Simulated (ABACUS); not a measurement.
Here is an ABACUS 3.10.1 calculation.

INPUT

```
INPUT_PARAMETERS
suffix              TiAu
calculation         scf
basis_type          pw
pseudo_dir          ./
symmetry            1
dft_functional      pbesol
ecutwfc             84
pseudo_rcut         7
nspin               1
nbands              20
ks_solver           dav
smearing_method     fd
smearing_sigma      0.00367493
scf_thr             1e-08
scf_nmax            100
mixing_type         broyden
mixing_beta         0.7
cal_force           1
cal_stress          1
kpar                4
```

STRU

```
ATOMIC_SPECIES
Au 196.9666 Au.upf
Ti 47.8670 Ti.upf

LATTICE_CONSTANT
1.8897261246

LATTICE_VECTORS
3.2540000000 0.0000000000 0.0000000000
0.0000000000 3.2540000000 0.0000000000
0.0000000000 0.0000000000 3.2540000000

ATOMIC_POSITIONS
Direct

Au
0.0
1
0.0042540000 -0.0137810000 0.0073940000 1 1 1

Ti
0.0
1
0.5077300000 0.5028980000 0.5017560000 1 1 1
```

KPT

```
K_POINTS
0
Gamma
8 8 8 0 0 0
```

Potentials or basis: PseudoDojo NC SR 0.4.1 PBEsol standard, plane waves.

Launch:

```console
$ OMP_NUM_THREADS=1 mpirun -np 4 abacus > log
```

Q: Estimate the pressure.

A: -5.0 GPa.

Q: Estimate the band gap on the k mesh.

A: None (metal or under the smearing width).

Q: What does it give for the largest force?

A: 0.136 eV/Å.

Forces on the atoms (eV/Å):
```
Au   0.027  0.126 -0.044
Ti  -0.027 -0.126  0.044
```

Spin-orbit coupling is left out, which matters for the levels of Au.

Time and hardware: the PBEsol single point behind this (2 atoms in its input) needed 34 s on 4 MPI ranks of Intel Xeon 6975P-C (Granite Rapids). The host was shared with other jobs, which can slow a run.
